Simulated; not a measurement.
BaZnCO3F2 (P6_3/m) from a database of computed structures, relaxed with r2SCAN. The symmetry is P6_3/m (No. 176, hexagonal); a = 4.852 Å, c = 9.812 Å in the conventional setting, 12.50 Å³ an atom. Ba is surrounded by 6 F at 2.84 Å and 6 O at 2.95 Å; Zn is surrounded by 2 F at 2.00 Å and 3 O at 2.02 Å; C is surrounded by 3 O at 1.28 Å; O is surrounded by 1 C at 1.28 Å and 1 Zn at 2.02 Å and 2 Ba at 2.95 Å; F is surrounded by 1 Zn at 2.00 Å and 3 Ba at 2.84 Å.

```
Ba Zn C O F
1.0
     4.85197    0.00000    0.00000
    -2.42599    4.20193    0.00000
     0.00000    0.00000    9.81216
Ba Zn C O F
2 2 2 6 4
Direct
  0.00000 0.00000 0.00000
  0.00000 0.00000 0.50000
  0.33333 0.66667 0.25000
  0.66667 0.33333 0.75000
  0.66667 0.33333 0.25000
  0.33333 0.66667 0.75000
  0.62234 0.72596 0.75000
  0.89637 0.62234 0.25000
  0.10363 0.37766 0.75000
  0.37766 0.27404 0.25000
  0.27404 0.89637 0.75000
  0.72596 0.10363 0.25000
  0.66667 0.33333 0.95431
  0.33333 0.66667 0.45431
  0.66667 0.33333 0.54569
  0.33333 0.66667 0.04569
```

3 runs of the program on this cell differ in the functional (and in the settings that go with it). Levels are in eV from each run's valence top; v1 is the last filled band, c1 the first empty one.

Run A, mean stress +0.4 GPa (compression positive):
```tsv
point	v2	v1	c1	c2
Γ	-0.16	-0.05	7.15	7.55
M	-0.08	0.00	7.67	8.48
K	-0.07	-0.07	8.11	8.11
```

Run B, mean stress 0.0 GPa (compression positive):
```tsv
point	v2	v1	c1	c2
Γ	-0.10	-0.01	5.78	6.17
M	-0.09	-0.01	6.28	6.97
K	-0.09	-0.09	6.66	6.66
```

Run C, mean stress +0.2 GPa (compression positive):
```tsv
point	v2	v1	c1	c2
Γ	-0.17	-0.06	7.90	8.33
M	-0.08	0.00	8.45	9.28
K	-0.07	-0.07	8.90	8.90
```

Task: Match the runs to r2SCAN, HSE06, PBE0.

Result: A is HSE06, B is r2SCAN, C is PBE0. In order of the gap: r2SCAN 5.78, HSE06 7.15, PBE0 7.90 eV.

No spin polarisation and no zero-point or thermal motion.

Spin-orbit coupling is left out.

The program warns that its thresholds are loose for a hybrid's stress.

The meshes of the hybrids are coarse, so their gaps aren't converged to the digits shown.

Wall-clock times with 16 atoms in the input: PBE band structure, 3.4 s; r2SCAN single point, 3.5 s; r2SCAN relaxation, 9.8 s; PBE relaxation, 28 s; HSE06 single point, 2.1 min; PBE0 single point, 3 min. They ran on one NVIDIA H100 GPU, with 2 threads of AMD EPYC 7R13 (Zen 3). The times give a sense of scale, and aren't a controlled comparison. The hosts were shared, so the times are rough. The program was a development build.
